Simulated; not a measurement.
Bulk crystal (Ti₂O) after relaxation:

```cif
data_structure
_symmetry_space_group_name_H-M 'P 1'
_symmetry_Int_Tables_number 1
_cell_length_a 2.9790
_cell_length_b 2.9790
_cell_length_c 4.8053
_cell_angle_alpha 90.000
_cell_angle_beta 90.000
_cell_angle_gamma 120.000
_cell_volume 36.93
loop_
_atom_site_label
_atom_site_type_symbol
_atom_site_fract_x
_atom_site_fract_y
_atom_site_fract_z
_atom_site_occupancy
Ti1 Ti 0.66667 0.33333 0.26617 1
Ti2 Ti 0.33333 0.66667 0.73383 1
O1 O 0.00000 0.00000 0.00000 1
```

Miller indices refer to the conventional cell of P-3m1 (No. 164), a = 2.979 Å, b = 2.979 Å, c = 4.805 Å, α = 90.00°, β = 90.00°, γ = 120.00°.

Consider the (102) slab of 21 planes, 12.0 Å thick with 15 Å of vacuum as cut; outer planes O (top) and Ti (bottom), all atoms relaxed.

These are results of DFT PBE, scalar-relativistic, plane waves, PAW, not measurements. Plane waves to 420 eV, a k mesh through Γ of 12×5×1 on the computed 21-atom cell and Gaussian smearing (0.10 eV); no spin polarisation. The cell repeats along c with a dipole correction in the vacuum.

Question: Estimate the surface energy (mean of both faces).

Answer: 1.82 J/m².

Question: Give the work function.

Answer: 3.86 eV (top), 3.13 eV (bottom).

Question: Give the dipole of the slab along +c, per cell.

Answer: -0.09 e·Å.

Question: The top two planes lie 0.350 Å apart in the bulk. How does relaxation change this?

Answer: The spacing becomes 0.356 Å (+1.8 %).

Spin polarisation was left out, and a magnetic state may lie lower.

Wall time of the runs, where recorded: PBE single point (2 runs, 3 to 21 atoms), 4.3 to 47 s each on 4 threads of Arm Neoverse V2; PBE cell relaxation (3 atoms), 66 s on one thread of Intel Xeon Platinum 8259CL (Skylake/Cascade Lake); PBE relaxation (21 atoms), 8 min on 4 threads of Arm Neoverse V2. The times give a sense of scale, and aren't a controlled comparison. The hosts were shared with other jobs. The program was a development build.
